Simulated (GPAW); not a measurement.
The system is AlCu3.

```
Cu Al
1.0
     3.63738    0.00000    0.00000
     0.00000    3.63738    0.00000
     0.00000    0.00000    3.63738
Cu Al
3 1
Direct
  0.00000 0.50000 0.50000
  0.50000 0.00000 0.50000
  0.50000 0.50000 0.00000
  0.00000 0.00000 0.00000
```

The cell comes from a database or a generator and needn't be the stable form of this composition.

* Program: GPAW 26.7.0
* Task: relaxation of cell and atoms
* Functional: PBEsol
* Dispersion: D3(BJ)
* Potentials or basis: PAW data sets generated in the run's folder for this functional
* Cutoff: 600 eV
* Basis: pw
* k mesh: 7 × 7 × 7
* Occupations: fermi-dirac, width 0.05 eV
* Spin: no spin polarisation

At the start: pressure -5.9 GPa; volume 12.03 Å³/atom.

How do energy, volume and symmetry change on relaxing?

Over 3 steps the energy falls by 8.1 meV/atom and the volume is 11.56 Å³/atom (-3.9 %); space group Pm-3m (No. 221, to 0.05 Å).

The path:
```tsv
step	energy change (eV)	largest force (eV/Å)	pressure (GPa)	volume (Å³)
1	0.0000	0.0000	-5.87	48.12
2	-0.0075	0.0000	-5.19	47.90
3	-0.0322	0.0000	0.27	46.25
```

Final structure:
```xyz
4
Lattice="3.5896 0.0000 0.0000 0.0000 3.5896 0.0000 0.0000 0.0000 3.5896" Properties=species:S:1:pos:R:3 pbc="T T T"
Cu    0.0000    1.7948    1.7948
Cu    1.7948    0.0000    1.7948
Cu    1.7948    1.7948    0.0000
Al    0.0000    0.0000    0.0000
```

Caveat: with this Cu data set, volumes or pressures lay over 1.5 % or 2 GPa off other programs in two to four cells of ten; the real-space grid changes only in steps as the cell moves; pairwise dispersion overbinds metals, which lowers pressure and volume.

The PBEsol+D3(BJ) cell relaxation behind this (4 atoms in its input) needed 86 s of wall time on one thread of Arm Neoverse V1. The host was shared with other jobs.
